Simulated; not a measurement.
Ti3Nb under changes of volume

One of the cells (17.565 Å³/atom); the others are scaled copies at fixed shape and fractional positions:

```
Nb Ti
1.0
    -1.97757    1.97757    4.49151
     1.97757   -1.97757    4.49151
     1.97757    1.97757   -4.49151
Nb Ti
1 3
Direct
  0.00000 0.00000 0.00000
  0.50000 0.50000 0.00000
  0.25000 0.75000 0.50000
  0.75000 0.25000 0.50000
```

The cell comes from a database or a generator and needn't be the stable form of this composition.

| Property | Result |
| --- | --- |
| Program | unnamed code |
| Functional | PBEsol |
| Potentials or basis | built-in PAW |
| Cutoff | 420 eV (not typed: the program's choice for these potentials) |
| k mesh | 9 × 9 × 9 |
| Occupations | fermi-dirac, width 0.05 eV |
| Spin | no spin polarisation |

```csv
volume (Å³/atom),energy over the lowest point (meV/atom),pressure (GPa)
16.511,2.80,2.8
16.863,0.00,-0.1
17.214,3.18,-2.7
17.565,11.81,-5.0
17.917,?,?
18.268,43.52,-9.1
18.619,65.73,-10.9
```

What does the run at 17.917 Å³/atom give?

Energy over the lowest point 25.41 meV/atom; pressure -7.2 GPa.

Worked out: A Birch-Murnaghan fit of order 3 (a polynomial in V^(-2/3)) to the other rows has its minimum at 16.85 Å³/atom with B0 = V·E''(V) = 131 GPa and B' = 3.5 at fixed shape and positions, which overstates the stiffness. It gives 25.42 meV/atom at 17.917 Å³/atom, against the run's 25.41, and -dE/dV = -7.3 GPa, against -7.2.

Energies are extrapolated to zero smearing.

Caveats: the PAW data sets come from PBE, with cores solved anew for the run's functional, which leaves a small shift of forces and pressure.

Timing: 7 timed runs behind this (PBEsol single point; inputs of 4 atoms) needed 4.5 to 7.8 s of wall time each (median 5.3 s), on one thread of Intel Xeon at 2.3 GHz. Launch command: `dft run input.yaml --threads 1 --pin off --max-ram 3584MiB --backend cpu --events-out ev --progress --plain --runs-dir out`. The hosts were shared, so the times are rough. The program was a development build.
